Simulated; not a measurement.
## LiCNO: what symmetry allows forces and stress to be

```yaml
crystal:
  lattice:
    - [1.62327, 0.93720, 4.84491]
    - [-1.62327, 0.93720, 4.84491]
    - [0.00000, -1.87440, 4.84491]
  atoms:
    - { symbol: Li, position: [0.01094, 0.01094, 0.01094] }
    - { symbol: C, position: [0.49902, 0.49902, 0.49902] }
    - { symbol: N, position: [0.40814, 0.40814, 0.40814] }
    - { symbol: O, position: [0.58189, 0.58189, 0.58189] }
```

Theory: DFT PBEsol, scalar-relativistic, plane waves, PAW.

Plane waves to 420 eV, a k mesh through Γ of 9×9×9 on the computed 4-atom cell and Gaussian smearing (0.02 eV); no spin polarisation.

This distorted cell has space group R3m, with 6 operations.

Problem. Without a calculation: in which directions can each atom feel a force?

Solution. A force must be left unchanged by every operation that keeps its atom in place, so it lies in the space that those operations leave fixed. Atoms that the group maps onto each other feel forces of one size.
| atom | site symmetry | operations at the site | equivalent to atom | allowed force (Cartesian) |
| --- | --- | --- | --- | --- |
| Li1 | 3m | 6 | 1 | along (0.00, 0.00, 1.00) |
| C2 | 3m | 6 | 2 | along (0.00, 0.00, 1.00) |
| N3 | 3m | 6 | 3 | along (0.00, 0.00, 1.00) |
| O4 | 3m | 6 | 4 | along (0.00, 0.00, 1.00) |

That leaves 4 independent force components of 12, tied by 1 condition that the forces sum to zero, so 3 remain. A relaxation in this cell that keeps the symmetry moves the atoms in these directions alone.

Problem. And the stress tensor?

Solution. It must be invariant under the point group, which leaves 2 independent components: yz, xz, xy vanish; xx = yy.

Problem. Do the computed values obey this?

Solution. Yes. Forces (eV/Å):
```
Li1  0.000  0.000  0.201
C2   0.000  0.000 -7.897
N3   0.000  0.000  7.857
O4   0.000  0.000 -0.161
```

Stress (GPa, compression positive, xx yy zz yz xz xy): 1.43 1.43 -38.52 0.00 0.00 0.00. The program imposes the same operations on density, forces and stress, so this confirms the analysis and is no independent test of the calculation.

Cost: the PBEsol single point behind this (4 atoms in its input) took 6.1 s (wall time) on one thread (processor not recorded). Command: `dft run input.yaml --threads 1 --pin off --max-ram 1331MiB --backend cpu --events-out ev --progress --plain --runs-dir out`. The program was a development build.
